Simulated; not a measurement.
# TiCo3 (Cmmm): further runs

One crystal, TiCo3, is run at these levels: PBE; tasks: relaxation of the atoms.

All numbers are computed with an electronic-structure code; they aren't measurements. Logs are shortened: lines on timing, memory, paths and dates and some standing lists are left out, and cuts for length are marked.

**1. The cell of the first run**

Symmetry: Cmmm, No. 65, orthorhombic system. The conventional cell has a = 5.000 Å, b = 5.101 Å, c = 3.571 Å, α = 90.00°, β = 90.00°, γ = 90.00°. Co (site symmetry mmm) has 4 Ti at 2.50 to 2.55 Å and 8 Co at 2.53 Å as nearest neighbours. Co (site symmetry 2/m) has 8 Co at 2.50 to 2.55 Å and 4 Ti at 2.53 Å as nearest neighbours. Ti (site symmetry mmm) has 12 Co at 2.50 to 2.55 Å as nearest neighbours.

**2. Relaxation of the atoms, PBE, collinear spin, ferromagnetic start (strained by -2 %)**

File input.yaml:

```yaml
crystal:
  lattice:
    - [3.571, -0.03571, 0.0]
    - [-0.03571, 3.571, 0.0]
    - [0.0, 0.0, 3.571]
  atoms:
    - { symbol: Co, position: [0.5, 0.5, 0.0], spin: 2.0 }
    - { symbol: Co, position: [0.5, 0.0, 0.5], spin: 2.0 }
    - { symbol: Co, position: [0.0, 0.5, 0.5], spin: 2.0 }
    - { symbol: Ti, position: [0.0, 0.0, 0.0], spin: 1.0 }
hamiltonian:
  xc: pbe
  pseudopotentials: { kind: paw }
magnetization:
  spin_polarized: true
kpoints:
  mp_grid: { grid: [6, 6, 6] }
scf:
  occupations: { method: fermi_dirac, width: 0.05 }
output:
  forces: true
  stress: true
  eigenvalues: true
relax:
  f_tol: 0.01
  max_steps: 40
```

Potentials or basis: built-in PAW.

The run is started by

```
dft run input.yaml --threads 2 --pin off --max-ram 5632MiB --backend cpu --events-out ev --progress --plain --runs-dir out
```

The program printed:

```text
Warning: output.stress: scf.convergence.dr2_threshold = 1e-7 eV (the SCF's general default) is looser than the 4e-10 eV advised for a printed stress (1e-10 eV for each atom of the cell: 4). What an SCF threshold leaves in a stress goes as its square root, and in the free energy as the threshold itself, and one threshold admits the most on a small cell: of the crystals measured, under no hybrid functional and no lock of the moments, on runs that ended without the residual-converged pass, on stresses that held no estimate of that error, the worst erred by over 100 MPa in a component at 1e-7 eV an atom and by under 5 at 1e-10. Every solve of this run answers to scf.convergence.dr2_threshold, and the tensor of one is reported: a single SCF on the reported geometry and on this run's grids (its basis.xc_grid and basis.ecutrho_ratio typed), with scf.convergence.dr2_threshold at 4e-10 eV or tighter, prints it and tightens no other solve. Else set scf.convergence.dr2_threshold to 4e-10 eV or tighter. The threshold is an SCF's pass mark: one that does not reach it within its budget of iterations ends unconverged, or closes short of it on a stop that the run arms, and scf.convergence.dr2_threshold's page says what that costs each kind of run
Warning: RAYON_NUM_THREADS=2 ignored (pool sized by the plan → 2); use --threads N
Engine: dft, aarch64-unknown-linux-gnu
Pseudopotentials: kind: paw
Pseudopotential: Co, paw, valence charge 17, recommended cutoff 420 eV (normal), Co.paw
Pseudopotential: Ti, paw, valence charge 12, recommended cutoff 420 eV (normal), Ti.paw
Functional definition: PBE
  parameter kappa = 0.804
  parameter beta = 0.06672455060314922
  exchange = pbe_x(kappa = kappa, mu = beta*pi^2/3)
  correlation = pbe_c(beta = beta)
Crystal: 4 atoms, lattice volume = 45.533 Å³
Basis set: ecut = 420 eV, 891 PW (Γ), exchange–correlation on 48×48×48 points (8 copies of the dense FFT grid, shifted against one another)
Bands: 42, of which v1, the nominal top of the filled ones, is band 32 counted from 1 (31 counted from 0)
Symmetry: 8 space group operations
Space group: Cmmm (ITA 65), of the structure as read, at distance tolerance 3.6e-5 Å
Magnetic group: BNS 65.481 (UNI 579), of the structure as read, at distance tolerance 3.6e-5 Å
k-points: 52 of 216
Non-local potential: Co, projectors of the file, l = 0: 3, l = 1: 2, l = 2: 3, l = 3: 1
Non-local potential: Ti, projectors of the file, l = 0: 3, l = 1: 2, l = 2: 3, l = 3: 1
PAW form: soft (Blöchl's): semilocal exchange-correlation on the pseudo side does not see the compensation charge
PAW one-centre angular grid: Co, 590 points (default); XC on 64 Gauss nodes
PAW one-centre angular grid: Ti, 590 points (default); XC on 64 Gauss nodes
Initial density: superposition of atomic densities (chi_scale 0.1, normalization cell)
Starting moments: Σ|m| = 7 μB on 4 of 4 sites
Initial wavefunctions: pseudopotential atomic-orbital guess
Functional: x = pbe(κ = 0.804, μ = 0.2195149727645171), c = pbe(β = 0.06672455060314922)
[... 24 lines left out ...]
SCF converged after 17 iterations
Magnetization: 2.6401 μB (32.8200 up, 30.1800 down)
Absolute magnetization: 3.7977 μB (∫|ρ↑−ρ↓|, with the PAW one-centre terms)
Spin contamination: 0.1383 ħ² per cell (⟨S²⟩ above its minimum at these occupations)
Per-site moments (μB) at R_I (Å): [(1.0646209737986128, 1.0311788571401583), (1.0698508293922544, 1.0311788571401583), (1.0698508293922555, 1.0311788571401583), (-0.34134132480705115, 1.0311788571401583)]
Free energy (F): -17879.170331 eV
Harris-Foulkes:  -17879.170331 eV  (|F-HF|=5.46e-9)
Internal energy: -17879.134366 eV  (E = F + TS)
E sigma→0 (E₀):  -17879.152349 eV
Entropy (-TS):   -0.035965 eV (-8.991 meV/atom)
Fermi energy:    18.443965 eV
--- Per-component energies (eV) ---
  E_band       = -830.532402
  E_kinetic    = 1644.887042
  E_local      = -9462.534717  (includes V_loc(G=0)·N_el)
  E_nonlocal   = 1366.991529
  E_hartree    = 4001.118679
  E_xc         = -578.253301
  E_vxc        = -742.597864  (∫ρ·V_xc dr)
  E_paw        = -5593.847611  (= ΣΔE_a)
  E_vpaw       = -1639.514404  (= ΣTr[D̂ρ^β])
  E_aug_tail   = 0.000347  (compensation charges beyond the density's cutoff)
  E_ewald      = -9257.496334
  E_smearing   = -0.035965  (= −TS)
  E_closure    = -0.000000  (closes the sum)
  Σ components = -17879.170331   (vs F -17879.170331, Δ=0.00e0)
--- Forces (eV/Å), atoms counted from 1 ---
  atom   1  Co     0.00000000    -0.00000000    -0.00000000
  atom   2  Co    -0.00000000    -0.00000000    -0.00000000
  atom   3  Co    -0.00000000    -0.00000000     0.00000000
  atom   4  Ti     0.00000000     0.00000000     0.00000000
  max |Σ_I F_I| component: 8.33e-28 eV/Å
--- Stress (GPa, compression-positive) ---
        5.963138       2.837821      -0.000000
        2.837821       5.963138      -0.000000
       -0.000000      -0.000000       5.928515
  P = ⅓ Tr σ = 5.9516 GPa (59.516 kbar)
--- Band table (eV; the first three rows and the last of 104) ---
  k-point 0 ↑: bands = ["-76.9944", "-76.9507", "-76.9466", "-40.3863", "-40.3780", "-40.3767", "-40.1840", "-40.1763", "-40.1703", "-40.1597", "-40.1553", "-40.1472", "-37.8567", "-14.1351", "-14.1329", "-14.1308", "10.2395", "13.7394", "13.7423", "13.9773", "14.5414", "14.5416", "14.5458", "16.6229", "16.6950", "16.7762", "17.5646", "17.5679", "18.1041", "18.4432", "18.4474", "18.4474", "20.6842", "20.6887", "21.5629", "21.5859", "21.6162", "21.8521", "21.8624", "21.8701", "29.6535", "29.7958"]
  k-point 1 ↑: bands = ["-76.9918", "-76.9507", "-76.9491", "-40.3810", "-40.3727", "-40.3675", "-40.1841", "-40.1769", "-40.1732", "-40.1682", "-40.1648", "-40.1495", "-37.8527", "-14.1501", "-14.1359", "-14.1317", "10.6110", "13.8661", "13.9682", "14.1279", "14.6622", "14.6931", "14.6986", "16.5559", "16.7194", "16.8615", "17.4274", "17.5816", "17.9369", "17.9408", "17.9676", "18.4459", "19.5990", "20.5414", "20.6446", "20.6679", "21.3674", "21.8369", "23.2931", "23.3319", "29.5676", "29.6497"]
  k-point 2 ↑: bands = ["-76.9855", "-76.9553", "-76.9506", "-40.3696", "-40.3613", "-40.3444", "-40.1988", "-40.1851", "-40.1813", "-40.1779", "-40.1750", "-40.1526", "-37.8447", "-14.1843", "-14.1374", "-14.1333", "11.6466", "13.9052", "14.5257", "14.5270", "14.9830", "15.1411", "15.1519", "16.1975", "16.7368", "16.7747", "17.0702", "17.1720", "17.2515", "17.4821", "17.6909", "17.7098", "18.4447", "19.8469", "19.9178", "20.2435", "21.0903", "21.7870", "25.3025", "25.3585", "29.2036", "29.2657"]
  k-point 51 ↓: bands = ["-75.6808", "-75.6788", "-75.6767", "-39.1210", "-39.0918", "-39.0869", "-39.0818", "-38.9213", "-38.9166", "-38.9084", "-38.8703", "-38.8686", "-38.1826", "-14.5137", "-14.5135", "-14.5130", "14.1156", "14.1345", "14.1516", "14.9464", "17.1968", "17.2400", "17.3209", "17.4686", "17.5140", "17.6352", "17.6612", "17.6766", "18.1883", "18.8797", "19.0132", "19.1263", "19.4131", "19.4482", "19.4842", "20.7507", "20.8022", "20.8561", "21.4523", "21.4538", "26.6775", "26.7657"]
--- Relaxed structure (1 steps of the walk, 1 accepted, 0 SCFs on fresh bases) ---
  F+E_penalty+E_count = -17879.17033141 eV   max|allowed force component| = 2.840e-28 eV/Å
  atoms:
    - { symbol: Co, position: [0.5, 0.5, 0.0] }
    - { symbol: Co, position: [0.49999999999999994, 0.0, 0.5] }
    - { symbol: Co, position: [0.0, 0.49999999999999994, 0.5] }
    - { symbol: Ti, position: [0.0, 0.0, 0.0] }
```

Wall time 13 s (2 threads of Arm Neoverse V1, shared host); peak memory 0.46 GiB.

Results:

```
Free energy             : -17879.1703 eV
Pressure after relaxing : 6.0 GPa
Band gap on the k mesh  : none (metal or under the smearing width)
Net moment              : 2.64 μB per cell
Absolute moment         : 3.80 μB per cell
Site moments            : Co +1.06, +1.07; Ti -0.34 μB
```

Final structure:
```
Co Ti
1.0
     3.57100   -0.03571    0.00000
    -0.03571    3.57100    0.00000
     0.00000    0.00000    3.57100
Co Ti
3 1
Cartesian
  1.7676 1.7676 0.0000
  1.7855 -0.0179 1.7855
  -0.0179 1.7855 1.7855
  0.0000 0.0000 0.0000
```

Levels at points of the mesh, in eV from the Fermi level:
Spin up:
```tsv
k point	band 31	band 32	band 33	band 34	band 35	band 36
(0.00, 0.00, 0.00)	0.00	0.00	2.24	2.24	3.12	3.14
(0.00, 0.00, -0.50)	-1.11	-0.74	0.00	1.04	1.14	1.65
(0.00, -0.50, 0.00)	-1.15	-0.74	0.00	1.08	1.09	1.65
(0.00, -0.50, -0.50)	-1.43	-1.01	-0.92	1.59	1.59	1.61
(-0.50, -0.50, 0.00)	-1.43	-1.02	-0.91	1.46	1.57	1.66
(-0.50, -0.50, -0.50)	-0.24	-0.20	0.56	0.69	0.81	1.75
```
Spin down:
| k point | band 29 | band 30 | band 31 | band 32 | band 33 | band 34 |
| --- | --- | --- | --- | --- | --- | --- |
| (0.00, 0.00, 0.00) | 1.04 | 1.17 | 1.18 | 1.18 | 2.68 | 2.68 |
| (0.00, 0.00, -0.50) | -0.31 | -0.19 | 0.00 | 0.62 | 1.07 | 1.18 |
| (0.00, -0.50, 0.00) | -0.25 | -0.25 | 0.00 | 0.61 | 1.14 | 1.14 |
| (0.00, -0.50, -0.50) | -0.37 | -0.34 | -0.33 | -0.12 | 0.09 | 1.64 |
| (-0.50, -0.50, 0.00) | -0.41 | -0.38 | -0.26 | -0.13 | 0.10 | 1.60 |
| (-0.50, -0.50, -0.50) | -0.26 | 0.44 | 0.57 | 0.68 | 0.97 | 1.00 |

Caveat: the relaxation stopped at its first step, so nothing moved; the starting moments weren't kept; the thresholds are loose for stress.

**3. Relaxation of the atoms, PBE, collinear spin, ferromagnetic start (strained by -1 %)**

input.yaml, as its differences from that of step 2:

```diff
@@ -2,4 +2,4 @@
   lattice:
-    - [3.571, -0.03571, 0.0]
-    - [-0.03571, 3.571, 0.0]
+    - [3.571, -0.017855, 0.0]
+    - [-0.017855, 3.571, 0.0]
     - [0.0, 0.0, 3.571]
@@ -23,2 +23,6 @@
   eigenvalues: true
+  write_density: true
+  write_potential: true
+  elf: true
+  volumetric_format: npy
 relax:
```

Potentials or basis: built-in PAW.

The run is started by

```
dft run input.yaml --threads 2 --pin off --max-ram 5632MiB --backend cpu --events-out ev --progress --plain --runs-dir out
```

Run time: 14 s. Hardware: 2 threads of Arm Neoverse V1, shared host; peak memory 0.46 GiB.

Results (log left out):

```yaml
Free_energy: -17879.1765 eV
Pressure_after_relaxing: 5.9 GPa
Band_gap_on_the_k_mesh: none (metal or under the smearing width)
Net_moment: 2.64 μB per cell
Absolute_moment: 3.80 μB per cell
Site_moments: Co +1.07; Ti -0.34 μB
```

Stress tensor (GPa, compression positive):
```
5.89 1.42 0.00
1.42 5.89 0.00
0.00 0.00 5.88
```

Final structure:
```cif
data_structure
_symmetry_space_group_name_H-M 'P 1'
_symmetry_Int_Tables_number 1
_cell_length_a 3.5710
_cell_length_b 3.5710
_cell_length_c 3.5710
_cell_angle_alpha 90.000
_cell_angle_beta 90.000
_cell_angle_gamma 90.573
_cell_volume 45.54
loop_
_atom_site_label
_atom_site_type_symbol
_atom_site_fract_x
_atom_site_fract_y
_atom_site_fract_z
_atom_site_occupancy
Co1 Co 0.50000 0.50000 0.00000 1
Co2 Co 0.50000 0.00000 0.50000 1
Co3 Co 0.00000 0.50000 0.50000 1
Ti1 Ti 0.00000 0.00000 0.00000 1
```

Levels at points of the mesh, in eV from the Fermi level:
Spin up:
```tsv
k point	band 29	band 30	band 31	band 32	band 33	band 34	band 35	band 36	band 37	band 38
(0.00, 0.00, 0.00)	-0.34	0.00	0.00	0.00	2.24	2.24	3.13	3.14	3.16	3.41
(0.00, 0.00, -0.50)	-1.25	-1.18	-1.13	-0.74	0.00	1.06	1.11	1.65	2.50	3.32
(0.00, -0.50, 0.00)	-1.25	-1.15	-1.15	-0.74	0.00	1.09	1.09	1.65	2.50	3.32
(0.00, -0.50, -0.50)	-1.58	-1.58	-1.44	-1.01	-0.92	1.59	1.59	1.61	1.61	2.35
(-0.50, -0.50, 0.00)	-1.61	-1.55	-1.44	-1.01	-0.92	1.53	1.59	1.64	1.66	2.35
(-0.50, -0.50, -0.50)	-0.30	-0.27	-0.24	-0.22	0.62	0.69	0.74	1.78	1.81	1.84
```
Spin down:
| k point | band 27 | band 28 | band 29 | band 30 | band 31 | band 32 | band 33 | band 34 | band 35 | band 36 |
| --- | --- | --- | --- | --- | --- | --- | --- | --- | --- | --- |
| (0.00, 0.00, 0.00) | 0.42 | 0.42 | 1.05 | 1.18 | 1.18 | 1.18 | 2.68 | 2.68 | 3.10 | 3.11 |
| (0.00, 0.00, -0.50) | -0.64 | -0.34 | -0.28 | -0.22 | 0.00 | 0.61 | 1.11 | 1.18 | 1.18 | 2.08 |
| (0.00, -0.50, 0.00) | -0.64 | -0.34 | -0.25 | -0.25 | 0.00 | 0.61 | 1.14 | 1.14 | 1.18 | 2.08 |
| (0.00, -0.50, -0.50) | -1.41 | -1.31 | -0.37 | -0.33 | -0.33 | -0.12 | 0.09 | 1.65 | 1.65 | 2.03 |
| (-0.50, -0.50, 0.00) | -1.43 | -1.30 | -0.37 | -0.37 | -0.29 | -0.12 | 0.09 | 1.62 | 1.67 | 2.03 |
| (-0.50, -0.50, -0.50) | -0.80 | -0.79 | -0.25 | 0.50 | 0.56 | 0.62 | 0.99 | 1.01 | 1.02 | 2.33 |

Caveat: the relaxation stopped at its first step, so nothing moved; the starting moments weren't kept; the thresholds are loose for stress.
